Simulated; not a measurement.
## SrMg$_{2}$Sb$_{2}$ (P-3m1)

These are results of DFT r2SCAN, scalar-relativistic, plane waves, PAW, not measurements.

Cutoff 500 eV; k points 9×9×4 on the computed 5-atom cell (Γ-centred); Gaussian smearing, width 0.02 eV; no spin polarisation.

The structure is relaxed at this level of theory with its symmetry kept. Whether it is the stable form of this composition wasn't checked.

```cif
data_structure
_symmetry_space_group_name_H-M 'P-3m1'
_symmetry_Int_Tables_number 164
_cell_length_a 4.7226
_cell_length_b 4.7226
_cell_length_c 7.8647
_cell_angle_alpha 90.000
_cell_angle_beta 90.000
_cell_angle_gamma 120.000
_cell_volume 151.91
loop_
_atom_site_label
_atom_site_type_symbol
_atom_site_symmetry_multiplicity
_atom_site_Wyckoff_symbol
_atom_site_fract_x
_atom_site_fract_y
_atom_site_fract_z
_atom_site_occupancy
Sr1 Sr 1 a 0.00000 0.00000 0.00000 1
Mg1 Mg 2 d 0.33333 0.66667 0.62739 1
Sb1 Sb 2 d 0.33333 0.66667 0.25810 1
```

| Quantity | Value |
| --- | --- |
| Space group | P-3m1 (No. 164) |
| Volume per atom | 205.0 bohr³ |
| Formation energy from the elements' standard states (uncorrected) | -0.943 eV/atom |
| Generalised Kohn–Sham band gap | 1.36 eV, indirect from Γ to M |
| Löwdin character of the top 1 eV of the valence band | Sb 5p 93 %, unprojected 5 % |
| Electron masses at the edge by Cartesian direction of the standard setting (m_e; degenerate bands sorted by energy; no spin-orbit coupling) | x: 0.13; y: 0.86; z: 1.3 |
| Hole masses at the edge by Cartesian direction of the standard setting (m_e; degenerate bands sorted by energy; no spin-orbit coupling) | x: 0.65, 0.12, 0.64; y: 0.61, 0.13, 0.51; z: 0.69, 0.69, 0.11 |
| Bulk modulus | 41 GPa |
| Its pressure derivative | 4.1 |
| Bader charges (e) | Sr (1 in the cell) 1.45, Mg (2 in the cell) 1.56, Sb (2 in the cell) -2.28 |

Spin-orbit coupling is left out, which matters for the bands of heavy elements.

Cost: 8 runs of about 11 core-minutes in all, on Intel Xeon Platinum 8488C (Sapphire Rapids) (shared hosts).